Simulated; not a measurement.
Kick test of a cell of Sn₂Ir

It was relaxed at this level from a cell as deposited in COD.

All numbers below come from an electronic-structure code, DFT PBE, scalar-relativistic, plane waves, PAW. Settings: cutoff 420 eV, Γ-centred mesh 12×12×12 on the computed 3-atom cell, Gaussian smearing of 0.10 eV; no spin polarisation.

The cell below (3 atoms, space group Fm-3m (No. 225)) is relaxed within its symmetry.

```
CELL_PARAMETERS angstrom
0.00000 3.21796 3.21796
3.21796 0.00000 3.21796
3.21796 3.21796 0.00000
ATOMIC_POSITIONS crystal
Sn 0.25000 0.25000 0.25000
Sn 0.75000 0.75000 0.75000
Ir 0.00000 0.00000 0.00000
```

For the test a repeat of it with 6 atoms (edges 4.55, 4.55, 7.88 Å) was strained at random (σ = 1.5 % a component), the atoms were moved at random (σ = 0.10 Å), and all was relaxed again on a coarse 6×6×6 mesh (in the run’s order of axes) with 0.20 eV smearing, with no symmetry imposed.

Spin–orbit coupling, which can matter for Ir, is left out.

**Question.** Does it come back?

**Answer.** It returns, within 1 meV/atom of the unmoved cell on that mesh and with the same symmetry when read at 0.1 Å (R-3m at 0.01 Å, so small strains and shifts remain). So it is stable against the distortions that fit this cell and that this random move excites. Modes that don't fit the cell aren't tested.

Wall time of the runs, where recorded: PBE single point (6 atoms), 7.5 s; PBE cell relaxation (2 runs, 3 to 6 atoms), 7.9 s to 3.2 min each. They ran on one thread of Intel Xeon 6975P-C (Granite Rapids). This isn't a like-for-like benchmark. The hosts were shared, so the times are rough. The program was a development build.
